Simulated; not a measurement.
Runs of the program on CuO (Tenorite). It takes space group C2/c (No. 15, monoclinic). The conventional cell has a = 4.684 Å, b = 3.423 Å, c = 5.129 Å, α = 90.00°, β = 99.54°, γ = 90.00°. Around Cu (site symmetry -1) lie 4 O at 1.95 to 1.96 Å. O (site symmetry 2) has 4 Cu at 1.95 to 1.96 Å as nearest neighbours.

```tsv
task	level	potentials or basis	U	cell	cutoff (eV)	smearing	hubbard projectors	double counting	points for each segment of the path	gap on the mesh (eV)	pressure (GPa)	V0 of scaled cells (Å³/atom)	relaxed volume (Å³/atom)	B0 (GPa)	largest force (eV/Å)
relaxation of cell and atoms	PBEsol+U	built-in PAW	Cu d U = 5.3 eV	relaxed	420	fermi-dirac 0.05 eV	ortho-atomic (the default)	fll (the default)	-	-	0.0	-	(b)	-	-
equation of state	rPW86-PBE+rVV10	built-in PAW	-	as given	420	fermi-dirac 0.05 eV	-	-	-	-	-	10.59	-	(a)	-
single point	PBE	built-in PAW	-	as given	420	gaussian 0.017 eV	-	-	-	none	5.7	-	-	-	0.26
single point	PBE	built-in PAW	-	as given	420	gaussian 0.028 eV	-	-	-	none	5.7	-	-	-	0.26
relaxation of cell and atoms	BLYP	built-in PAW	-	relaxed	420	fermi-dirac 0.05 eV	-	-	-	none	0.0	-	11.65	-	-
single point	PBE	built-in PAW	-	as given	420	gaussian 0.014 eV	-	-	-	none	5.7	-	-	-	0.26
band structure	PBEsol+U	built-in PAW	Cu d U = 1 eV	as given	420	fermi-dirac 0.05 eV	ortho-atomic (the default)	fll (the default)	14	none	-2.3	-	-	-	0.34
equation of state	PBE	built-in PAW polarizable	-	as given	420	fermi-dirac 0.05 eV	-	-	-	-	-	10.47	-	162	-
single point	PBE	built-in PAW	-	as given	420	gaussian 0.016 eV	-	-	-	none	5.7	-	-	-	0.26
single point	PBE	built-in PAW	-	as given	420	gaussian 0.1 eV	-	-	-	none	5.7	-	-	-	0.26
equation of state	PBE	built-in PAW soft_1	-	as given	420	fermi-dirac 0.05 eV	-	-	-	-	-	(c)	-	162	-
single point	PBE	built-in PAW	-	as given	500	fermi-dirac 0.05 eV	-	-	-	none	5.7	-	-	-	0.26
```

Alike in all rows: no spin polarisation; k mesh 10 × 10 × 5.

Task: Fill in the values left out.

Result: (a) 163; (b) 10.86; (c) 10.48.

Caveats: the run has no spin polarisation; semilocal functionals often make such compounds metallic where correlation or magnetic order opens a gap, which also shifts bond lengths (some runs); the PAW data sets come from PBE, with cores solved anew for the run's functional, which leaves a small shift of forces and pressure (some runs); the cell was scaled at fixed shape and fractional positions, which overstates the stiffness of a crystal with free parameters, most of all of layers and chains (some runs); the plane-wave basis is chosen anew once the cell has moved, so the energies of steps on either side of that aren't comparable (some runs); the potentials were made for another functional, which shifts forces and pressure (some runs); the volume moved by +15 % from the deposited cell, more than functionals usually miss (some runs).

A k mesh can miss the band edges.

A gap of «none» marks a metal or a gap under the smearing width.

Not every run made on this cell is shown here.

Cost: 12 timed runs behind this (inputs of 4 atoms) needed 1.5 s to 4 min of wall time each (median 9.9 s), on 1 to 2 threads of various AMD EPYC, Arm Neoverse and Intel Xeon processors. For example: PBEsol+U band structure, 6.2 s on 2 threads; PBE single point (6 runs), 1.5 to 11 s each on 2 threads; PBE equation of state (2 runs), 34 to 53 s each on 1 to 2 threads; PBEsol+U cell relaxation, 2.4 min on 2 threads; BLYP cell relaxation, 4 min on 2 threads. Launch command of the longest: `dft run input.yaml --threads 2 --pin off --max-ram 5632MiB --backend cpu --events-out ev --progress --plain --runs-dir out`. Each time covers all that its run computed. The hosts were shared with other jobs. The program was a development build.
